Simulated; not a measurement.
**MnSe under changes of volume**

One of the cells (24.642 Å³/atom); the others are scaled copies at fixed shape and fractional positions:

```
Se Mn
1.0
     0.00000    2.91000    2.91000
     2.91000    0.00000    2.91000
     2.91000    2.91000    0.00000
Se Mn
1 1
Direct
  0.75000 0.75000 0.75000
  0.00000 0.00000 0.00000
```

| Property | Result |
| --- | --- |
| Program | unnamed code |
| Functional | PBE |
| Potentials or basis | built-in PAW |
| Cutoff | 420 eV (not typed: the program's choice for these potentials) |
| k mesh | 8 × 8 × 8 |
| Occupations | fermi-dirac, width 0.05 eV |
| Spin | collinear spin, ferromagnetic start |
| Starting moments | [0.0, 4.0] μB |

| volume (Å³/atom) | energy over the lowest point (meV/atom) | pressure (GPa) | moment (μB per cell) |
| --- | --- | --- | --- |
| 23.164 | 52.28 | 5.8 | 4.74 |
| 23.656 | 35.66 | 4.8 | 4.81 |
| 24.149 | 22.18 | 3.7 | 4.86 |
| 24.642 | 12.34 | 2.6 | 4.89 |
| 25.135 | 5.74 | 1.6 | 4.92 |
| 25.628 | ? | ? | ? |
| 26.121 | 0.00 | -0.1 | 4.98 |

Problem. What does the run at 25.628 Å³/atom give?

Solution. Energy over the lowest point 1.59 meV/atom; pressure 0.8 GPa; moment 4.95 μB per cell.

Worked out: A Birch-Murnaghan fit of order 3 (a polynomial in V^(-2/3)) to the other rows has its minimum at 26.20 Å³/atom, just outside them, with B0 = V·E''(V) = 39 GPa and B' = 4.0. It gives 1.56 meV/atom at 25.628 Å³/atom, against the run's 1.59, and -dE/dV = 0.9 GPa, against 0.8. A parabola through the other rows of the moment, of slope 0.0487 μB per Å³/atom there, gives 4.96 μB, against the run's 4.95.

Energies are extrapolated to zero smearing.

Caveats: a cell with one magnetic atom can't hold antiferromagnetic order, which such compounds often take.

Cost: 7 timed runs behind this (PBE single point; inputs of 2 atoms) took 5 to 6.7 s of wall time each (median 5.2 s), on 2 threads of Arm Neoverse V1. Launch command: `dft run input.yaml --threads 2 --pin off --max-ram 5632MiB --backend cpu --events-out ev --progress --plain --runs-dir out`. The hosts were shared, and the program was a development build.
